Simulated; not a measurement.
**Settings and field gradients in LiH3O2**

Cell: an entry of the Crystallography Open Database (COD), its atoms then relaxed with PBE in this cell.

```cif
data_LiH3O2
_symmetry_space_group_name_H-M 'C2/m'
_symmetry_Int_Tables_number 12
_cell_length_a 7.3700
_cell_length_b 8.2600
_cell_length_c 3.1900
_cell_angle_alpha 90.000
_cell_angle_beta 110.300
_cell_angle_gamma 90.000
loop_
_atom_site_label
_atom_site_type_symbol
_atom_site_symmetry_multiplicity
_atom_site_Wyckoff_symbol
_atom_site_fract_x
_atom_site_fract_y
_atom_site_fract_z
Li Li 4 h 0.5000 0.8465 0.5000
H3 H 8 j 0.6134 0.6315 0.1397
H7 H 4 i 0.2629 0.0000 0.6717
O9 O 4 g 0.5000 0.7076 0.0000
O11 O 4 i 0.2841 0.0000 0.3866
```

One atom of each set is listed; the run and its k-mesh use a cell of 12 atoms with edges of 5.53, 5.53, 3.19 Å.

Reference run. Level of theory: DFT, PBE, plane waves and PAW, scalar-relativistic, 420 eV cutoff, Γ-centred 4×4×7 k-points, Fermi–Dirac smearing 0.02 eV.

It gives V_zz (10²¹ V/m²) O11 12.52 (η 0.01), H7 4.16 (η 0.01), among others. Each of these runs changes the input as listed (caps on SCF iterations aside):

A. total_charge: not typed → 1; scf.initial_density.chi_scale: not typed → 0.3
B. scf.mixing: not typed → {algorithm: anderson, beta: 0.005, ndim: 1}

(1) How does each run end, and how far do the gradients move?

## Answers

(1) 

```tsv
run	O11 V_zz (η)	H7 V_zz (η)	largest change of a gradient tensor, all atoms	note
A	7.21 (0.80)	4.09 (0.03)	5.50	converged; cell charge +1 on a uniform background; no gap left; odd number of electrons without spin polarisation
B	12.52 (0.01)	4.16 (0.01)	0.00	converged; mixing stalled and the program minimised the free energy directly
```

Run A moves them most, on O11 (V_zz from 12.52 to 7.21). Run B holds mixing far too weak, which doesn't reach the result here.

In run A the shift comes from total_charge: the other keys steer the path to self-consistency or leave the density as it is.

On the reference run: With these PAW files V_zz is typically within 2 to 3 % of all-electron values, but misses above 10 % occur on Li. The lattice is static: at room temperature water may turn and average the couplings of its hydrogen. The entry's hydrogen positions were far off; the other atoms hardly move on relaxation.

Run times: 3 timed runs behind this (inputs of 12 atoms) took 11 to 41 s of wall time each, on one thread of Arm Neoverse V1. Launch command: `dft run input.yaml --threads 1 --pin off --max-ram 2560MiB --backend cpu --events-out ev --progress --plain --runs-dir out`. The hosts were shared with other jobs. The program was a development build.
